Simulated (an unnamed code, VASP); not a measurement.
# Two plane-wave programs on TlCl

```xyz
2
Lattice="0.0000 3.2196 3.2196 3.2196 0.0000 3.2196 3.2196 3.2196 0.0000" Properties=species:S:1:pos:R:3 pbc="T T T"
Tl    0.0000    0.0000    0.0000
Cl    3.2196    3.2196    3.2196
```

The cell comes from a database or a generator and needn't be the stable form of this composition.

Alike in both runs: task single point; functional HSE(alpha, omega); k mesh 4 × 4 × 4; occupations fermi-dirac, width 0.05 eV; no spin polarisation.

|  | VASP | unnamed code |
| --- | --- | --- |
| version | VASP 6.6.1 | unnamed code |
| potentials or method | VASP PAW PBE potentials, release 64 (Tl_d, Cl) | unnamed-code PAW |
| plane-wave cutoff (eV) | 520 | 420 |
| valence electrons in the cell | 20 | 20 |

VASP gave:

* gap on the k mesh at the Fermi level (eV): 2.58
* least direct gap on the mesh (eV): 2.58
* pressure (GPa): 0.8

Problem. What did the unnamed code give for the same quantities?

Solution. gap on the k mesh at the Fermi level (eV): 2.57; least direct gap on the mesh (eV): 2.57; pressure (GPa): 0.9.

Caveats: the k mesh is coarse (spacing up to 0.42 Å⁻¹), so the values aren't converged, least of all with exact exchange; spin-orbit coupling is left out, which as a rule narrows the gap of such compounds by several tenths of an eV; the PAW data sets were made with another functional, which shifts forces and pressure a little (VASP); the PAW data sets come from PBE, with cores solved anew for the run's functional, which leaves a small shift of forces and pressure (unnamed code); the thresholds are loose for stress (unnamed code). A k mesh can miss the band edges.

Cost of the runs:

- unnamed code: 6.8 s of wall time on 1 NVIDIA H100 GPU, with 2 threads of an AMD EPYC 7R13 (Zen 3).

Each run was timed once on a host shared with other jobs, which can slow it. A run may also have computed things that aren't shown. The unnamed code was a development build. These times show the scale of the cost.
